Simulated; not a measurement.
# Convergence of ScCu with the plane-wave cutoff

Theory: DFT PBE, scalar-relativistic, plane waves, PAW.

```yaml
crystal:
  lattice:
    - [3.29277, 0.03465, 0.01229]
    - [0.03465, 3.23897, 0.02485]
    - [0.01229, 0.02485, 3.24270]
  atoms:
    - { symbol: Sc, position: [0.46503, 0.54021, 0.47940] }
    - { symbol: Cu, position: [0.01575, 0.01269, 0.99511] }
```

* Γ-centred k-mesh: 10×10×10
* occupation rule: Gaussian smearing, 0.1 eV
* spin treatment: unpolarised
* valence charge of the PAW sets: Sc 11, Cu 19

The atoms stay fixed while the plane-wave cutoff is varied. ΔE is the energy extrapolated to zero smearing, less that of the reference run (600 eV). The cell was strained and its atoms displaced at random, so that forces don't vanish. Pressure is positive in compression and holds a correction for the finite cutoff (Pulay stress).

Question: Tried: 200, 250, 300, 350, 420, 600 eV. From which plane-wave cutoff on does the energy per atom stay within 100, 10 and 1 meV of the reference?

Answer: 350 for 100 meV, 350 for 10 meV, none but the reference for 1 meV. The reference itself isn't shown to be converged. At 350 eV, where the energy is within 10 meV, force components already agree to within 0.001 eV/Å, where the largest force is 0.714 eV/Å.

| cutoff (eV) | ΔE (meV/atom) | P (GPa) | largest change of a force component (eV/Å) | plane waves at Γ |
| --- | --- | --- | --- | --- |
| 200 | 8985 | 9.89 | 0.144 | 237 |
| 250 | 1394 | 1.61 | 0.160 | 311 |
| 300 | 156 | 1.47 | 0.006 | 421 |
| 350 | 9.32 | 1.21 | 0.000 | 493 |
| 420 | 1.55 | 1.18 | 0.000 | 691 |
| 600 | 0.00 | 1.18 | 0.000 | 1179 |

1 further run of this set didn't finish or converge.

Run times: 6 timed runs behind this (PBE single point; inputs of 2 atoms) took 4.8 to 14 s of wall time each (median 6.3 s), on 2 threads (processor not recorded). The program was a development build.
